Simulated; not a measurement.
A relaxed cell of TeO2 is given with its symmetry left out. It was relaxed at this level from a cell as deposited in COD.

Computed with DFT PBE, scalar-relativistic, plane waves, PAW. Cutoff 420 eV, Γ-centred mesh, Gaussian smearing, no spin polarisation.

```
Te O
1.0
     4.99387    0.00000    0.00000
     0.00000    4.99387    0.00000
     0.00000    0.00000    7.65452
Te O
4 8
Direct
  0.03433 0.03433 0.00000
  0.46567 0.53433 0.25000
  0.96567 0.96567 0.50000
  0.53433 0.46567 0.75000
  0.14577 0.25553 0.18985
  0.24447 0.64577 0.43985
  0.85423 0.74447 0.68985
  0.75553 0.35423 0.93985
  0.64577 0.24447 0.56015
  0.74447 0.85423 0.31015
  0.35423 0.75553 0.06015
  0.25553 0.14577 0.81015
```

Energies over the elements count from the elements' standard structures at the same level (O₂ as a molecule), with no fitted energy shifts.

**Question.** What space group does it have?

**Answer.** P4_12_12 (No. 92). Conventional cell: a = 4.994 Å, c = 7.655 Å. Te has 2 O at 1.91 Å and 2 O at 2.17 Å; around O lie 1 Te at 1.91 Å and 1 Te at 2.17 Å.

**Question.** How far does it lie from the elements in energy?

**Answer.** −0.976 eV/atom. Whether it is stable depends on the other phases of the system, which aren't compared here.

**Question.** Is it a metal?

**Answer.** No, the gap on the 6×6×4 mesh is 2.91 eV.

The last run used a 6×6×4 mesh (in the run's order of axes) for its 12-atom cell and Gaussian smearing of 0.02 eV. These runs have no spin–orbit coupling, which can matter for Te. Kohn–Sham gaps at this level usually fall short of measured ones. The missing spin–orbit coupling can work the other way here. The reference form of Te is held partly by dispersion forces, which this level lacks. A structure relaxed within its symmetry needn't be a true minimum.

Wall-clock times with 12 atoms in the input, where recorded: PBE single point, 5.1 s; PBE cell relaxation (2 runs), 80 to 83 s each. They ran on one thread of Intel Xeon 6975P-C (Granite Rapids). Launch command: `dft run input.yaml --threads 1 --pin off --max-ram 2560MiB --backend cpu --events-out ev --progress --plain --runs-dir out`. The times give a sense of scale, and aren't a controlled comparison. The hosts were shared, so the times are rough. The program was a development build.
